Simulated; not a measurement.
**A run on TiCo3 that went wrong**

Intended: TiCo3, PBE, plane waves and PAW. The input:

```yaml
crystal:
  lattice:
    - [3.614, 0.0, 0.0]
    - [0.0, 3.614, 0.0]
    - [0.0, 0.0, 3.614]
  atoms:
    - { symbol: Ti, position: [0.0, 0.0, 0.0] }
    - { symbol: Co, position: [0.0, 0.5, 0.5] }
    - { symbol: Co, position: [0.5, 0.0, 0.5] }
    - { symbol: Co, position: [0.5, 0.5, 0.0] }
basis:
  ecutwfc: 420
kpoints:
  mp_grid: { grid: [12, 12, 12] }
hamiltonian:
  xc: pbe
scf:
  occupations: { method: gaussian, width: 0.1 }
  max_iter: 79
output:
  forces: true
  stress: true
  eigenvalues: true
magnetization:
  spin_polarized: true
  initial_magnetization: 9.0
  spin_locking: { lock_magnetization: hard }
```

Command:

```bash
dft run input.yaml --threads 1 --pin off --max-ram 2560MiB --backend cpu --events-out ev --progress --plain --runs-dir out
```

The program printed (HF is the Harris–Foulkes energy, dr2 the density residual in eV):

```text
Symmetry: 48 space group operations
Space group: Pm-3m (ITA 221), of the structure as read, at distance tolerance 3.6e-5 Å
k-points: 84 of 1728
Initial density: superposition of atomic densities
Starting moments: Σ|m| = 9 μB on 4 of 4 sites
SCF iter   1: HF=-17875.263302 eV  Δρ=1.30e-1 (↑4.82e-2 ↓1.30e-1) dr2=5.02e0  dr2_m=2.40e0  M=9.000 μB ∫|m|=9.007 μB
spin=Collinear: Kerker preconditioning applied to the charge; magnetization (m = ρ↑ − ρ↓) channel mixes plain (no charge-response kernel on spin).
SCF iter   2: HF=-17873.445531 eV  Δρ=5.78e-2 (↑4.10e-2 ↓5.78e-2) dr2=5.91e-1  dr2_m=9.26e-1  M=9.000 μB ∫|m|=9.009 μB
SCF iter   3: HF=-17873.990905 eV  Δρ=1.49e-2 (↑1.49e-2 ↓1.29e-2) dr2=6.03e-2  dr2_m=5.98e-2  M=9.000 μB ∫|m|=9.011 μB
SCF iter   4: HF=-17874.487055 eV  Δρ=1.24e-2 (↑6.58e-3 ↓1.24e-2) dr2=7.59e-2  dr2_m=1.05e-2  M=9.000 μB ∫|m|=9.012 μB
   ...
SCF iter  10: HF=-17874.645424 eV  Δρ=8.88e-6 (↑4.80e-6 ↓8.88e-6) dr2=3.27e-8  dr2_m=9.33e-9  M=9.000 μB ∫|m|=9.014 μB
SCF iter  11: HF=-17874.645424 eV  Δρ=7.03e-6 (↑4.83e-6 ↓7.03e-6) dr2=5.98e-8  dr2_m=1.68e-9  M=9.000 μB ∫|m|=9.014 μB
SCF iter  12: F=-17874.645424 eV  HF=-17874.645424 eV  Δρ=2.53e-6 (↑1.47e-6 ↓2.53e-6) dr2=5.23e-9  dr2_m=1.87e-10  M=9.000 μB ∫|m|=9.014 μB
SCF 1 converged in 12 iterations: F = -17874.645424 eV  dr2 = 5.23e-9
SCF converged after 12 iterations
Stability checked in part: among states of this total moment the steps that led to this state did not find it unstable. No probe was made; neither looks for a lower state of another moment (fixed_total_moment; see scf.lower_state_search)
Magnetization: 9.0000 μB (36.0000 up, 27.0000 down)
Absolute magnetization: 9.0137 μB (∫|ρ↑−ρ↓|, with the PAW one-centre terms)
Per-site moments (μB) at R_I (Å): [(1.1591, 1.0541), (2.3722, 1.0541), (2.3722, 1.0541), (2.3722, 1.0541)]
Free energy (F): -17874.645424 eV
E sigma→0 (E₀):  -17874.627301 eV
Entropy (-TS):   -0.036244 eV (-9.061 meV/atom)
Fermi energy:    18.319323 (↑ 19.415274, ↓ 17.223371) eV
--- Forces (eV/Å), atoms counted from 1 ---
  atom   1  Ti    -0.00000000     0.00000000    -0.00000000
  atom   2  Co     0.00000000     0.00000000    -0.00000000
  atom   3  Co    -0.00000000    -0.00000000    -0.00000000
  atom   4  Co     0.00000000    -0.00000000     0.00000000
--- Stress (GPa, compression-positive) ---
       30.459817       0.000000       0.000000
        0.000000      30.459817       0.000000
        0.000000       0.000000      30.459817
  P = ⅓ Tr σ = 30.4598 GPa (304.598 kbar)
```

Question: The run finished without an error. What is wrong all the same?

Answer: The fault is a total moment locked at a wrong value. The lock holds the cell at a moment that isn't its own. The cure is the lock released.

Fix (which also takes the iteration limit of the reference run):

```diff
 crystal:
   atoms:
-    - { symbol: Ti, position: [0.0, 0.0, 0.0] }
-    - { symbol: Co, position: [0.0, 0.5, 0.5] }
-    - { symbol: Co, position: [0.5, 0.0, 0.5] }
-    - { symbol: Co, position: [0.5, 0.5, 0.0] }
+    - { symbol: Ti, position: [0.0, 0.0, 0.0], spin: -0.43 }
+    - { symbol: Co, position: [0.0, 0.5, 0.5], spin: 1.24 }
+    - { symbol: Co, position: [0.5, 0.0, 0.5], spin: 1.24 }
+    - { symbol: Co, position: [0.5, 0.5, 0.0], spin: 1.24 }
 scf:
-  max_iter: 79
 magnetization:
-  initial_magnetization: 9.0
-  spin_locking: { lock_magnetization: hard }
```

With the mended input the run converges and gives a pressure of -1.49 GPa, site moments (μB) Ti -0.40, Co +1.12 (×3). The faulty run's energy lay 1.13 eV per atom higher. The faulty run also carried warnings: given moment on shells.

Time of the mended run: 71 s on 1 thread of Intel(R) Xeon(R) Processor @ 2.50GHz (Skylake/Cascade Lake), with other jobs on the host, peak memory 0.61 GiB.